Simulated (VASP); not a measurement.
CuPd (Skaergaardite):

```
Cu Pd
1.0
     2.98800    0.00000    0.00000
     0.00000    2.98800    0.00000
     0.00000    0.00000    2.98800
Cu Pd
1 1
Direct
  0.00000 0.00000 0.00000
  0.50000 0.50000 0.50000
```

- Program: VASP 6.6.1
- Task: relaxation of cell and atoms
- Functional: PBE
- Potentials or basis: VASP PAW PBE potentials, release 64 (Cu, Pd)
- Cutoff: 600 eV
- k mesh: 14 × 14 × 14
- Occupations: gaussian, width 0.1 eV
- Spin: no spin polarisation

At the start: pressure 4.5 GPa; volume 13.34 Å³/atom.

Q: Where does the relaxation end?

A: Over 8 steps the energy falls by 5.0 meV/atom and the volume is 13.71 Å³/atom (+2.8 %); space group Pm-3m (No. 221, to 0.05 Å).

The path:
```csv
step,energy change (eV),largest force (eV/Å),pressure (GPa),volume (Å³)
1,0.0000,0.0000,4.54,26.68
2,-0.0009,0.0000,-3.06,28.16
3,-0.0101,0.0000,0.36,27.38
4,-0.0100,0.0000,-0.21,27.46
5,-0.0101,0.0000,-0.09,27.43
6,-0.0101,0.0000,0.09,27.41
7,-0.0101,0.0000,0.11,27.41
8,-0.0101,0.0000,-0.01,27.41
```

Final structure:
```cif
data_structure
_symmetry_space_group_name_H-M 'P 1'
_symmetry_Int_Tables_number 1
_cell_length_a 3.0152
_cell_length_b 3.0152
_cell_length_c 3.0152
_cell_angle_alpha 90.000
_cell_angle_beta 90.000
_cell_angle_gamma 90.000
_cell_volume 27.41
loop_
_atom_site_label
_atom_site_type_symbol
_atom_site_fract_x
_atom_site_fract_y
_atom_site_fract_z
_atom_site_occupancy
Cu1 Cu 0.00000 0.00000 0.00000 1
Pd1 Pd 0.50000 0.50000 0.50000 1
```

Run time: the PBE cell relaxation behind this (2 atoms in its input) took 2.2 min on one MPI rank of Intel Xeon Platinum 8559C (Emerald Rapids). The command was `mpirun -np 1 vasp_std > vasp.out`. The host was shared, so the time is rough.
